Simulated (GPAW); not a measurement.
Runs of GPAW 26.7.0 on SiC (Moissanite 3C). It takes space group F-43m (No. 216, cubic). Conventional cell: a = 4.358 Å, b = 4.358 Å, c = 4.358 Å, α = 90.00°, β = 90.00°, γ = 90.00°. Around Si (site symmetry -43m) lie 4 C at 1.89 Å. Around C (site symmetry -43m) lie 4 Si at 1.89 Å. 

```csv
task,level,potentials or basis,k mesh,cutoff (eV),maxiter,eigensolver,band path,band points,data set,mesh quality,gap on the mesh (eV),V0 of scaled cells (Å³/atom),B0 (GPa)
equation of state,optPBE-vdW,"GPAW PAW data sets (gpaw-data 1.2.1), pw",10 × 10 × 10,800,150,-,-,-,-,not flagged,-,(a),(b)
equation of state,OLYP,"PAW data sets generated in the run's folder for this functional, pw",10 × 10 × 10,800,150,davidson,-,-,-,not flagged,-,10.51,213
single point,B3LYP,"GPAW PAW data sets (gpaw-data 1.2.1), pw",5 × 5 × 5,600,60,-,-,-,-,coarse,3.47,-,-
band structure,LDA,"JTH PAW 2.0, LDA, pw",10 × 10 × 10,800,150,-,"GXWKGLUWLK,UX",100,"C jth, Si jth",not flagged,1.31,-,-
```

Alike in all rows: no spin polarisation; cell as given; smearing fermi-dirac 0.05 eV.

Fill in the values left out.

(a) 10.68; (b) 206.

Caveats: some runs use coarse meshes; the PAW data sets were made with another functional, which shifts forces and pressure a little (some runs); an odd mesh through Γ misses points on the zone boundary, where band edges often lie (some runs); the program truncates these outside data sets (some runs).

Wall times with 2 atoms in the input: OLYP equation of state, 39 s; optPBE-vdW equation of state, 44 s; LDA band structure, 47 s; B3LYP single point, 8.9 min. They ran on one thread of Intel Xeon 6975P-C (Granite Rapids). Each time covers all that its run computed. The hosts were shared with other jobs.
